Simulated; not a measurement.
Runs of the program on YN. It takes space group Fm-3m (No. 225, cubic). Conventional cell: a = 4.877 Å, b = 4.877 Å, c = 4.877 Å, α = 90.00°, β = 90.00°, γ = 90.00°. Y (site symmetry m-3m) has 6 N at 2.44 Å as nearest neighbours. N (site symmetry m-3m) has 6 Y at 2.44 Å as nearest neighbours.

| task | level | cell | cutoff (eV) | points for each segment of the path | gap on the mesh (eV) | pressure (GPa) |
| --- | --- | --- | --- | --- | --- | --- |
| single point | r2SCAN0 | as given | 500 | - | (c) | 0.7 |
| single point | PBEsol0 | as given | 420 | - | 1.89 | (b) |
| relaxation of cell and atoms | HF | relaxed | 420 | - | 8.04 | 0.0 |
| band structure | HSEsol | as given | 420 | 4 | 1.21 | -2.7 |
| single point | r2SCAN50 | as given | 500 | - | (a) | -0.9 |

Alike in all rows: potentials or basis built-in PAW; no spin polarisation; k mesh 5 × 5 × 5; smearing fermi-dirac 0.05 eV; the mesh is coarse, so values aren't converged.

Estimate the missing entries.

(a) 3.89; (b) -2.8; (c) 2.26.

Caveats: all runs use coarse meshes; the PAW data sets come from PBE, with cores solved anew for the run's functional, which leaves a small shift of forces and pressure; odd divisions of the mesh miss points on the zone boundary, where band edges often lie, so the gap on the mesh can be too wide (some runs); the thresholds are loose for stress (some runs); the plane-wave basis is chosen anew once the cell has moved, so the energies of steps on either side of that aren't comparable (some runs); the k mesh misses the band edges, so the gap on the mesh is wider than the one along the path (some runs).

A k mesh can miss the band edges, and the runs leave out spin-orbit coupling on Y.

Wall-clock times with 2 atoms in the input: r2SCAN50 single point, 9.2 s on one NVIDIA H100 GPU, with 2 threads; r2SCAN0 single point, 11 s on one NVIDIA H100 GPU, with 2 threads; PBEsol0 single point, 37 s on one NVIDIA H100 GPU, with 2 threads; HF cell relaxation, 54 s on one NVIDIA H100 GPU, with 2 threads; HSEsol band structure, 74 s on 2 threads. They ran on 2 threads of AMD EPYC 7R13 (Zen 3) or Arm Neoverse V1, plus one NVIDIA H100 GPU for 4 of the runs. This isn't a like-for-like benchmark. The hosts were shared, and the program was a development build.
